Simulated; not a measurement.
Superlattices of relaxed bulk Al (Fm-3m, 16.50 Å³/atom, gap on the mesh 0.00 eV) and Au in the same structure; m/n counts planes of the exchanged element, first for Al. Cell and atoms are relaxed, and the formation energy counts from both relaxed end members.

Level of theory: DFT PBE, scalar-relativistic, plane waves, PAW.

Cutoff 420 eV, Gaussian smearing of 0.10 eV, energies at zero smearing, symmetry of each start kept, no spin polarisation.

```csv
start,atoms,k mesh,formation energy (meV/atom),volume (Å³/atom)
3/3 along [111],6,12×12×4,-126.6,17.29
2/4 along [001],6,12×12×4,-115.1,17.38
2/2 along [001],4,12×12×6,-180.6,17.12
4/4 along [001],8,12×12×4,-104.6,17.13
```

Zero in every row: gap on the mesh (eV).

Spin-orbit coupling is left out, which matters for the bands of heavy elements.

Small energy differences in metals hang on the k mesh (about 10 mJ/m² or 1 to 2 meV/atom on the mesh of the relaxation).

Time and hardware: 8 timed runs behind this took 1.7 s to 3 min of wall time each (median 23 s), on 1 to 4 threads of various Arm Neoverse and Intel Xeon processors (where recorded). Some hosts were shared, so the times are rough. The program was a development build.
